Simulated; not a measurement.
## CuPd under changes of volume

One of the cells (13.961 Å³/atom); the others are scaled copies at fixed shape and fractional positions:

```xyz
2
Lattice="1.5173 -2.1970 0.0000 1.5173 2.1970 0.0000 0.0000 0.0000 4.1880" Properties=species:S:1:pos:R:3 pbc="T T T"
Pd    1.5173    0.0000    2.0940
Cu    0.0000    0.0000    0.0000
```

The cell comes from a database or a generator and needn't be the stable form of this composition.

| Item | Value |
| --- | --- |
| Program | unnamed code |
| Functional | PBEsol |
| Potentials or basis | JTH PAW |
| Cutoff | 1350 eV (not typed: the program's choice for these potentials) |
| k mesh | 11 × 11 × 7 |
| Occupations | fermi-dirac, width 0.05 eV |
| Spin | no spin polarisation |

```csv
volume (Å³/atom),energy over the lowest point (meV/atom),pressure (GPa)
13.123,0.00,1.1
13.402,?,?
13.682,8.79,-5.8
13.961,21.52,-8.7
14.240,38.90,-11.2
14.519,60.33,-13.3
14.798,85.31,-15.2
```

Problem. What does the run at 13.402 Å³/atom give?

Solution. Energy over the lowest point 1.37 meV/atom; pressure -2.6 GPa.

Worked out: A Birch-Murnaghan fit of order 3 (a polynomial in V^(-2/3)) to the other rows has its minimum at 13.20 Å³/atom with B0 = V·E''(V) = 181 GPa and B' = 5.3 at fixed shape and positions, which overstates the stiffness. It gives 1.35 meV/atom at 13.402 Å³/atom, against the run's 1.37, and -dE/dV = -2.6 GPa, against -2.6.

Energies are extrapolated to zero smearing.

Timing: 7 timed runs behind this (PBEsol single point; inputs of 2 atoms) needed 5.4 to 6.9 s of wall time each (median 5.8 s), on 2 threads of Intel Xeon 6975P-C (Granite Rapids). Launch command: `dft run input.yaml --threads 2 --pin off --max-ram 5632MiB --backend cpu --events-out ev --progress --plain --runs-dir out`. The hosts were shared, so the times are rough. The program was a development build.
